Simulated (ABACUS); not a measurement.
ZrO2 in ABACUS: the effect of target pressure

ZrO2:

```xyz
3
Lattice="0.0000 2.5451 2.5451 2.5451 0.0000 2.5451 2.5451 2.5451 0.0000" Properties=species:S:1:pos:R:3 pbc="T T T"
Zr    0.0000    0.0000    0.0000
O     3.8176    3.8176    3.8176
O     1.2725    1.2725    1.2725
```

Measurements of this composition are mostly on another form, of space group No. 14.

Alike in all runs:

| Item | Value |
| --- | --- |
| Program | ABACUS 3.10.1 |
| Task | relaxation of cell and atoms |
| Functional | PBE |
| Potentials or basis | PseudoDojo NC SR 0.4.1 PBE standard |
| Cutoff | 1143 eV |
| Density cutoff | 4572 eV |
| Basis | plane waves |
| k mesh | 6 × 6 × 6 |
| Occupations | fermi-dirac, width 0.05 eV |
| Spin | no spin polarisation |

Each run relaxes the cell or the atoms first.

| target pressure | relaxed volume (Å³/atom) | gap on the mesh (eV) |
| --- | --- | --- |
| 0 GPa | 11.14 | 3.33 |
| 5 GPa | 10.92 | 3.39 |
| 10 GPa | 10.71 | 3.44 |
| 20 GPa | 10.36 | 3.53 |
| 30 GPa | ? | ? |

What does the run with target pressure 30 GPa give?

Relaxed volume 10.06 Å³/atom; gap on the mesh 3.61 eV.

Worked out: In Murnaghan's law V^(-B') rises as a straight line in P. The other rows fit best with B' = 4.2, V0 = 11.14 Å³/atom and B0 = 235 GPa, which gives 10.06 Å³/atom at 30 GPa, against the run's 10.06. A straight line through the other rows of the gap on the mesh, of slope 0.00989 eV per GPa, extrapolates to 3.63 eV, against the run's 3.61.

A k mesh can miss the band edges.

Time and hardware: 5 timed runs behind this (PBE cell relaxation; inputs of 3 atoms) took 7.6 to 34 s of wall time each (median 9.6 s), on 4 MPI ranks of Intel Xeon 6975P-C (Granite Rapids). Launch command: `OMP_NUM_THREADS=1 mpirun -np 4 abacus > log`. The hosts were shared, so the times are rough.
